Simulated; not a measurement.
# Debugging a calculation of Ge2Pt

Someone meant to compute Ge2Pt with PBE, plane waves and PAW and wrote this input.

```yaml
crystal:
  lattice:
    - [5.779, 0.0, 0.0]
    - [0.0, 6.197, 0.0]
    - [0.0, 0.0, 2.914]
  atoms:
    - { symbol: Ge, position: [0.17, 0.625, 0.0] }
    - { symbol: Ge, position: [0.83, 0.375, 0.0] }
    - { symbol: Ge, position: [0.33, 0.125, 0.5] }
    - { symbol: Ge, position: [0.67, 0.875, 0.5] }
    - { symbol: Pt, position: [0.0, 0.0, 0.0] }
    - { symbol: Pt, position: [0.5, 0.5, 0.5] }
basis:
  ecutwfc: 420
kpoints:
  mp_grid: { grid: [1, 1, 1] }
hamiltonian:
  xc: pbe
scf:
  occupations: { method: gaussian, width: 0.1 }
output:
  forces: true
  stress: true
  eigenvalues: true
```

Command:

```bash
dft run input.yaml --threads 1 --pin off --max-ram 2560MiB --backend cpu --events-out ev --progress --plain --runs-dir out
```

From the log (HF is the Harris–Foulkes energy, dr2 the density residual in eV):

```text
Pseudopotential: Ge, paw, valence charge 14, recommended cutoff 420 eV (normal)
Pseudopotential: Pt, paw, valence charge 18, recommended cutoff 420 eV (normal)
Crystal: 6 atoms, lattice volume = 104.358 Å³
Basis set: ecut = 420 eV, 2031 PW (Γ), exchange–correlation on 80×90×40 points (8 copies of the dense FFT grid, shifted against one another)
Bands: 56, of which v1, the nominal top of the filled ones, is band 46 counted from 1 (45 counted from 0)
Symmetry: 8 space group operations
Space group: Pnnm (ITA 58), of the structure as read, at distance tolerance 4.7e-5 Å
k-points: 1
Initial density: superposition of atomic densities, corrected by the library's trained network
SCF iter   1: HF=-42242.265730 eV  Δρ=5.45e-2  dr2=4.60e0
SCF iter   2: HF=-42241.208814 eV  Δρ=2.73e-2  dr2=1.06e0
SCF iter   3: HF=-42240.857335 eV  Δρ=4.43e-3  dr2=2.97e-2
SCF iter   4: HF=-42240.849625 eV  Δρ=1.39e-3  dr2=1.07e-3
automatic band count: iteration 4 solves 53 bands in place of 56: the levels show a gap, and the empty bands left out lie too high to hold charge; the band table lists the bands solved (type scf.n_extra_bands for more)
SCF iter   5: HF=-42240.848511 eV  Δρ=5.70e-4  dr2=2.32e-4
SCF iter   6: HF=-42240.848537 eV  Δρ=9.14e-5  dr2=8.18e-6
SCF iter   7: HF=-42240.848599 eV  Δρ=1.27e-5  dr2=1.75e-7
SCF iter   8: F=-42240.848599 eV  HF=-42240.848599 eV  Δρ=1.90e-6  dr2=3.05e-9
SCF 1 converged in 8 iterations: F = -42240.848599 eV  dr2 = 3.05e-9
SCF converged after 8 iterations
Free energy (F): -42240.848599 eV
E sigma→0 (E₀):  -42240.848599 eV
Fermi energy:    15.060139 eV
--- Forces (eV/Å), atoms counted from 1 ---
  atom   1  Ge    -0.85837566     0.15765968     0.00000000
  atom   2  Ge     0.85837566    -0.15765968    -0.00000000
  atom   3  Ge     0.85837566     0.15765968     0.00000000
  atom   4  Ge    -0.85837566    -0.15765968    -0.00000000
  atom   5  Pt    -0.00000000     0.00000000     0.00000000
  atom   6  Pt     0.00000000    -0.00000000     0.00000000
--- Stress (GPa, compression-positive) ---
       25.270277      -0.000000      -0.000000
       -0.000000      14.132438      -0.000000
       -0.000000      -0.000000     -71.563523
  P = ⅓ Tr σ = -10.7203 GPa (-107.203 kbar)
```

Problem. What is the cause?
A. A functional's name that the program doesn't know
B. Fixed occupations on a metal
C. One k-point for a metal
D. An atom left out of the cell, with fixed occupations
E. Starting moments without spin polarisation

Solution. C. One point can't sample a Fermi surface. The cure is a converged mesh.

Fix:

```diff
 kpoints:
-  mp_grid: { grid: [1, 1, 1] }
+  mp_grid: { grid: [6, 6, 12] }
```

The mended run converges, with no gap, a largest force of 0.350 eV/Å. The faulty run's energy lay 2.16 eV per atom lower.

The mended run took 37 s on 1 thread of Intel(R) Xeon(R) Processor @ 2.70GHz (shared host), peak memory 0.69 GiB.